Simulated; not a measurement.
## Band structure of MgRh

```
Mg Rh
1.0
     3.08685    0.00000    0.00000
     0.00000    3.08685    0.00000
     0.00000    0.00000    3.08685
Mg Rh
1 1
Direct
  0.00000 0.00000 0.00000
  0.50000 0.50000 0.50000
```

Atom numbers follow the list: Mg1, Rh2.

The cell is the one relaxed in the Materials Project (mp-1172), not relaxed further here; entries there can be hypothetical.

Spin polarisation is left out, and whether a magnetic state lies lower isn't shown here.

Theory: DFT, r2SCAN, all-electron LAPW, scalar-relativistic.

Numerical set-up: a Γ-centred 12×12×12 k mesh, Fermi–Dirac smearing of 0.05 eV, basis error target 0.25 meV/atom, no spin polarisation.

Points in fractions of the reciprocal vectors of this cell: Γ (0, 0, 0), X (0, 0.5, 0), M (0.5, 0.5, 0), R (0.5, 0.5, 0.5). The path joins them by straight lines in the order Γ–X–M–Γ–R–X–R–M; legs that retrace an earlier one aren't tabulated. Energies are in eV from the Fermi level.

(1) Is there a gap?

(2) List the levels between -14 and 7.5 eV at the symmetry points.

Results:

(1) none: with an odd electron count and no spin polarisation the bands can't all be full, a metal in this set-up (spin order or a larger cell could open a gap).

(2) 
Γ: -7.35, -3.06 (×2), -0.30 (×3)
X: -4.38, -2.64, -2.51, -1.39 (×2), -0.15, 1.89
M: -4.10, -2.65, -1.24 (×2), 0.72 (×2), 0.79, 4.94
R: -3.38 (×3), 0.85 (×2), 4.84 (×3)

The run behind this (2 atoms in its input) took 32 s of wall time on one thread (processor not recorded). The program was a development build.
